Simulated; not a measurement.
# MgZrF$_{6}$: where the heat goes in a short trajectory

The calculation used DFT PBE, scalar-relativistic, plane waves, PAW. The runs took a 420 eV cutoff, a shifted (0.5, 0.5, 0.0 steps) 2×2×1 mesh and Fermi–Dirac smearing (0.039 eV). The mesh is coarse. No spin polarisation.

16 atoms start on the lattice sites below (V = 256.2 Å³, 1.01 times the source cell's; static pressure 1.66 GPa, largest force component 0.15 eV/Å) with velocities drawn for 450 K; Langevin thermostat aiming at the same temperature, fixed cell, 71 steps of 2 fs.

```yaml
crystal:
  lattice:
    - [4.00127, 0.00000, -4.00127]
    - [-4.00127, 0.00000, -4.00127]
    - [0.00000, 8.00253, 0.00000]
  atoms:
    - { symbol: Mg, position: [0.50000, 0.50000, 0.00000] }
    - { symbol: Mg, position: [0.00000, 0.00000, 0.50000] }
    - { symbol: Zr, position: [0.50000, 0.50000, 0.50000] }
    - { symbol: Zr, position: [0.00000, 0.00000, 0.00000] }
    - { symbol: F, position: [0.25238, 0.74762, 0.00000] }
    - { symbol: F, position: [0.75238, 0.24762, 0.50000] }
    - { symbol: F, position: [0.74762, 0.25238, 0.00000] }
    - { symbol: F, position: [0.24762, 0.75238, 0.50000] }
    - { symbol: F, position: [0.50000, 0.50000, 0.75238] }
    - { symbol: F, position: [0.00000, 0.00000, 0.25238] }
    - { symbol: F, position: [0.50000, 0.50000, 0.24762] }
    - { symbol: F, position: [0.00000, 0.00000, 0.74762] }
    - { symbol: F, position: [0.74762, 0.74762, 0.00000] }
    - { symbol: F, position: [0.24762, 0.24762, 0.50000] }
    - { symbol: F, position: [0.25238, 0.25238, 0.00000] }
    - { symbol: F, position: [0.75238, 0.75238, 0.50000] }
```

| t (fs) | T (K) | kinetic energy (meV/atom) | potential energy over the first frame (meV/atom) | P with the kinetic part (GPa) |
| --- | --- | --- | --- | --- |
| 0.0 | 422 | 54.5 | 0.0 | 2.02 |
| 10.0 | 339 | 43.8 | 9.8 | 2.85 |
| 20.0 | 329 | 42.6 | 19.6 | 2.93 |
| 30.0 | 368 | 47.6 | 24.3 | 2.14 |
| 40.0 | 461 | 59.5 | 32.8 | 1.53 |
| 50.0 | 476 | 61.6 | 41.9 | 1.72 |
| 60.0 | 489 | 63.2 | 52.0 | 2.10 |
| 70.0 | 372 | 48.1 | 63.4 | 1.57 |
| 80.0 | 418 | 54.0 | 60.2 | 1.00 |
| 90.0 | 415 | 53.6 | 53.5 | 0.27 |
| 100.0 | 518 | 67.0 | 53.0 | -0.54 |
| 110.0 | 622 | 80.4 | 44.6 | -0.49 |
| 120.0 | 505 | 65.3 | 52.5 | 0.96 |
| 130.0 | 409 | 52.8 | 76.4 | 1.86 |
| 140.0 | 454 | 58.7 | 72.7 | 0.25 |

T counts 3N degrees of freedom. Means over every step of the second half, not only the rows shown: T = 481 K, kinetic energy 62.1 meV/atom, potential energy 58.9 meV/atom, P = 0.54 GPa.

Does the potential energy follow equipartition for harmonic vibrations?

In a harmonic crystal each vibration holds as much potential as kinetic energy on average; T is counted on all 3N degrees of freedom here, and the thermostat also drives the centre of mass, which has no potential energy, so the share is (N − 1)/N of the kinetic energy, 58.3 meV/atom. The run has 58.9, a ratio of 1.01. That is near one, as for a crystal vibrating about its sites. So short a run gives a rough mean.

Split the rise of pressure into the kinetic part and the rest. Can a thermal Grüneisen parameter be estimated?

The program counts the kinetic part as N k_B T/V = 0.41 GPa. The pressure lies -1.12 GPa over the static one in all, so the forces add -1.53 GPa. For a harmonic mode with ω ∝ V^(−γ) and an amplitude that scales with the cell, the forces add (2γ − 2/3)U/V, which needs no equipartition; when U equals the kinetic energy K, this and the kinetic part 2K/(3V) sum to the Mie–Grüneisen γE_th/V. With U = N × 58.9 meV, γ = 1/3 + V ΔP_forces/(2U) = -0.97, for harmonic vibrations a mean over the modes weighted by their potential energy, for uniform scaling of the cell (in a layered or otherwise anisotropic crystal this differs from γ under hydrostatic pressure). Most solids fall between 1 and 3, and tetrahedral, framework and layered ones often lower; anharmonic motion and pressure swings in a cell of 16 atoms make this value uncertain by tenths or more. The mean pressure differs by 0.4 GPa between the two halves of this window, worth 0.4 in γ, so slow motion isn't averaged out and the value is a rough guess.

Cost: 1 run of about 8.9 core-minutes (earlier runs that led there not counted), on Arm Neoverse N1 (shared hosts).